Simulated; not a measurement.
The system is BaAs2Rh2.

```
CELL_PARAMETERS angstrom
-2.03061 2.03061 6.53015
2.03061 -2.03061 6.53015
2.03061 2.03061 -6.53015
ATOMIC_POSITIONS crystal
Ba 0.00000 0.00000 0.00000
Rh 0.25000 0.75000 0.50000
Rh 0.75000 0.25000 0.50000
As 0.64524 0.64524 0.00000
As 0.35476 0.35476 0.00000
```

The cell is a database's computed one.

- Program: an electronic-structure code
- Task: single point
- Functional: PBEsol
- Potentials or basis: built-in PAW
- Cutoff: 420 eV (not typed: the program's choice for these potentials)
- k mesh: 9 × 9 × 9
- Occupations: fermi-dirac, width 0.05 eV
- Spin: no spin polarisation

On this cell: pressure -3.2 GPa; largest force 0.033 eV/Å; band gap on the k mesh none (metal or under the smearing width).

The same run follows on a disturbed copy (atoms moved at random, drawn with an rms of 0.05 Å):

```xyz
5
Lattice="-2.0306 2.0306 6.5302 2.0306 -2.0306 6.5302 2.0306 2.0306 -6.5302" Properties=species:S:1:pos:R:3 pbc="T T T"
Ba   -0.0053    0.0014    0.0435
Rh    2.0511    0.0170    3.2844
Rh   -0.0416    1.9962    3.2283
As    0.0072   -0.0307    8.4130
As    0.0309   -0.0313    4.6198
```

Problem. What changes?

Solution. The energy (extrapolated to zero smearing) moves by +9.7 meV/atom; pressure -2.9 GPa; largest force 0.822 eV/Å; band gap on the k mesh none (metal or under the smearing width).

Forces on the atoms (eV/Å):
```
Ba   0.049 -0.065 -0.146
Rh  -0.247 -0.584 -0.228
Rh   0.719  0.298  0.263
As  -0.369  0.309  0.000
As  -0.153  0.042  0.111
```

Stress tensor (GPa, compression positive):
```
-2.48  0.14  0.41
 0.14 -3.45 -0.51
 0.41 -0.51 -2.85
```

Caveats: the PAW data sets come from PBE, with cores solved anew for the run's functional, which leaves a small shift of forces and pressure.

Time and hardware: of two timed runs behind this (PBEsol single point; inputs of 5 atoms), the shorter took 15 s of wall time and the longer 2.2 min, on 2 threads of Arm Neoverse V2. Launch command: `dft run input.yaml --threads 2 --pin off --max-ram 5632MiB --backend cpu --events-out ev --progress --plain --runs-dir out`. The hosts were shared, and the program was a development build.
